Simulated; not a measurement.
# SrHfO3: equation of state with PBE

SrHfO3:

```xyz
5
Lattice="4.1138 0.0000 0.0000 0.0000 4.1138 0.0000 0.0000 0.0000 4.1138" Properties=species:S:1:pos:R:3 pbc="T T T"
Hf    0.0000    0.0000    0.0000
Sr    2.0569    2.0569    2.0569
O     0.0000    0.0000    2.0569
O     0.0000    2.0569    0.0000
O     2.0569    0.0000    0.0000
```

```
Program             : unnamed code
Task                : equation of state
Functional          : PBE
Potentials or basis : built-in PAW
Cutoff              : 420 eV
Density cutoff      : 1680 eV
k mesh              : 7 × 7 × 7
Occupations         : fermi-dirac, width 0.05 eV
Spin                : no spin polarisation
```

* Equilibrium volume: 14.30 Å³/atom
* Bulk modulus: 159 GPa
* Pressure derivative of the bulk modulus: 4.3

Energy against volume, from the lowest point:
| volume (Å³/atom) | energy (meV/atom) |
| --- | --- |
| 13.088 | 59.10 |
| 13.367 | 33.59 |
| 13.645 | 15.82 |
| 13.924 | 4.81 |
| 14.202 | 0.00 |
| 14.481 | 0.86 |
| 14.759 | 6.67 |

All runs of the series together: 12 s on 2 threads of Arm Neoverse V2 (shared host).

Spin-orbit coupling is left out, which matters for the levels of Hf. Zero-point motion and thermal expansion aren't in these numbers.
